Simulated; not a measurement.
# MoSe2: the cost of one run

Computed with an electronic-structure code (DFT PBE+D3(BJ), scalar-relativistic, plane waves, PAW, unless a step's input says otherwise).

**1. The starting structure**

It takes space group R3m (No. 160, trigonal). Conventional cell: a = 3.283 Å, b = 3.283 Å, c = 18.992 Å, α = 90.00°, β = 90.00°, γ = 120.00°. Mo (site symmetry 3m) is surrounded by 6 Se at 2.53 Å. Se (site symmetry 3m) is surrounded by 3 Mo at 2.53 Å.

Structure file:

```
Mo Se
1.0
     1.64126    0.94758    6.33075
    -1.64126    0.94758    6.33075
     0.00000   -1.89516    6.33075
Mo Se
1 2
Cartesian
  0.0000 0.0000 12.6650
  0.0000 0.0000 4.6622
  0.0000 0.0000 8.0040
```

It is the result of an earlier relaxation at this level (volume 19.69 Å³/atom; gap on the mesh: 0.85 eV).

**2. The scan**

The energy is mapped over two normal modes frozen in (zone-centre modes of the cell shown).

The axes are (1) amplitude of mode 4 (169 cm⁻¹), largest displacement: 7 values from −0.135 Å; (2) amplitude of mode 5 (169 cm⁻¹), largest displacement: 7 values from −0.135 Å.

Nothing else is relaxed (the cell and all other modes fixed). Energies count from the relaxed high-symmetry cell. Points are written as (first, second).

The modes come from a phonon run on the reference cell, made beforehand.

Displacement patterns for an amplitude of 1 (Å):

| atom | x1 | y1 | z1 | x2 | y2 | z2 |
| --- | --- | --- | --- | --- | --- | --- |
| Mo1 | 0.000 | -0.001 | 0.000 | -0.001 | 0.000 | 0.000 |
| Se2 | -0.500 | 0.866 | 0.000 | 0.866 | 0.500 | 0.000 |
| Se3 | 0.499 | -0.865 | 0.000 | -0.865 | -0.499 | 0.000 |

**3. Grid point (−0.135 Å, −0.135 Å)**

Input file input.yaml:

```yaml
crystal:
  lattice:
    - [1.6412563335, 0.9475797859, 6.3307523072]
    - [-1.6412563335, 0.9475797859, 6.3307523072]
    - [0.0, -1.8951595719, 6.3307523072]
  atoms:
    - { symbol: Mo, position: [0.6668929192, 0.6668665605, 0.6667945472] }
    - { symbol: Se, position: [0.1979914444, 0.2280985206, 0.3103525825] }
    - { symbol: Se, position: [0.468873364, 0.4387983137, 0.3566317482] }
basis:
  ecutwfc: 420
kpoints:
  mp_grid: { grid: [9, 9, 9] }
hamiltonian:
  xc: pbe
  dispersion: d3bj
scf:
  occupations: { method: gaussian, width: 0.05 }
output:
  forces: true
  stress: true
  eigenvalues: true
```

Started as:

```bash
$ dft run input.yaml --threads 1 --pin off --max-ram 2048MiB --backend cpu --events-out ev --progress --plain --runs-dir out
```

Q: Estimate wall time and peak memory on 1 thread of Intel Xeon 6975P-C (Granite Rapids), shared host.

About 23 s, with a peak of 0.74 GiB.
